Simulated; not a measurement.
Space group P3m1 (No. 156). a = 4.089 Å, b = 4.089 Å, c = 6.830 Å, α = 90.00°, β = 90.00°, γ = 120.00°
```tsv
atom	site	symmetry	x	y	z
Zn	1b	3m.	0.3333	0.6667	0.9903
Cd	1a	3m.	0.0000	0.0000	0.5176
Se	1b	3m.	0.3333	0.6667	0.3528
S	1a	3m.	0.0000	0.0000	0.8914
```

Equation of state of this ZnCdSeS structure (not necessarily the ground state), with shape and atoms relaxed at each volume where symmetry leaves them free. Theory: DFT PBE, scalar-relativistic, plane waves, PAW.

Settings: cutoff 420 eV, Γ-centred mesh 12×12×6 on the computed 4-atom cell, Gaussian smearing of 0.02 eV; no spin polarisation.

```json
{"V (Å³/atom)": "22.497", "E − E(largest V) (meV/atom)": "25.41", "P (GPa)": "6.00", "gap on mesh (eV)": "0.73"}
{"V (Å³/atom)": "23.239", "E − E(largest V) (meV/atom)": "3.16", "P (GPa)": "3.67", "gap on mesh (eV)": "0.68"}
{"V (Å³/atom)": "23.981", "E − E(largest V) (meV/atom)": "-9.12", "P (GPa)": "1.69", "gap on mesh (eV)": "0.64"}
{"V (Å³/atom)": "24.722", "E − E(largest V) (meV/atom)": "-12.94", "P (GPa)": "0.00", "gap on mesh (eV)": "0.60"}
{"V (Å³/atom)": "25.464", "E − E(largest V) (meV/atom)": "-9.54", "P (GPa)": "-1.43", "gap on mesh (eV)": "0.55"}
{"V (Å³/atom)": "26.206", "E − E(largest V) (meV/atom)": "0.00", "P (GPa)": "-2.66", "gap on mesh (eV)": "0.51"}
```

Problem. Fit a third-order Birch–Murnaghan equation to E(V).

Solution. V0 = 24.72 Å³/atom, B0 = 52 GPa, B0' = 4.3.

Wall time of the runs with 4 atoms in the input, where recorded: PBE fixed-volume relaxation (5 runs), 3.6 to 4.3 min each; PBE cell relaxation, 4.5 min. They ran on one thread of Arm Neoverse N1. The times give a sense of scale, and aren't a controlled comparison. The hosts were shared, so the times are rough. The program was a development build.
